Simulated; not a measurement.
# MgS3 under changes of volume

One of the cells (18.721 Å³/atom); the others are scaled copies at fixed shape and fractional positions:

```xyz
4
Lattice="4.2306 0.0000 0.0000 0.0000 4.8304 0.0000 0.0000 0.0000 3.6644" Properties=species:S:1:pos:R:3 pbc="T T T"
S     2.1153    2.4152    2.3992
S     0.0000    0.0000    1.2652
S     2.1153    0.0000    2.0406
Mg    0.0000    2.4152    0.4025
```

The cell comes from a database or a generator and needn't be the stable form of this composition.

```yaml
Program: an electronic-structure code
Functional: PBEsol
Potentials_or_basis: built-in PAW
Cutoff: "420 eV (not typed: the program's choice for these potentials)"
k_mesh: 6 × 6 × 7
Occupations: fermi-dirac, width 0.05 eV
Spin: no spin polarisation
```

| volume (Å³/atom) | energy over the lowest point (meV/atom) | pressure (GPa) | largest force (eV/Å) |
| --- | --- | --- | --- |
| 17.598 | 5.90 | 3.0 | 0.194 |
| 17.973 | 0.98 | 1.2 | 0.136 |
| 18.347 | 0.00 | -0.4 | 0.081 |
| 18.721 | 2.56 | -1.8 | 0.058 |
| 19.096 | 8.32 | -3.1 | 0.063 |
| 19.470 | 16.96 | -4.3 | 0.088 |
| 19.845 | ? | ? | ? |

Problem. What does the run at 19.845 Å³/atom give?

Solution. Energy over the lowest point 28.19 meV/atom; pressure -5.3 GPa; largest force 0.111 eV/Å.

Worked out: A Birch-Murnaghan fit of order 3 (a polynomial in V^(-2/3)) to the other rows has its minimum at 18.26 Å³/atom with B0 = V·E''(V) = 76 GPa and B' = 4.0 at fixed shape and positions, which overstates the stiffness. It gives 28.23 meV/atom at 19.845 Å³/atom, against the run's 28.19, and -dE/dV = -5.3 GPa, against -5.3.

Energies are extrapolated to zero smearing.

Caveats: the PAW data sets come from PBE, with cores solved anew for the run's functional, which leaves a small shift of forces and pressure.

Timing: 7 timed runs behind this (PBEsol single point; inputs of 4 atoms) took 7 to 11 s of wall time each (median 8.1 s), on one thread of Intel Xeon at 2.3 GHz. Launch command: `dft run input.yaml --threads 1 --pin off --max-ram 3584MiB --backend cpu --events-out ev --progress --plain --runs-dir out`. The hosts were shared, so the times are rough. The program was a development build.
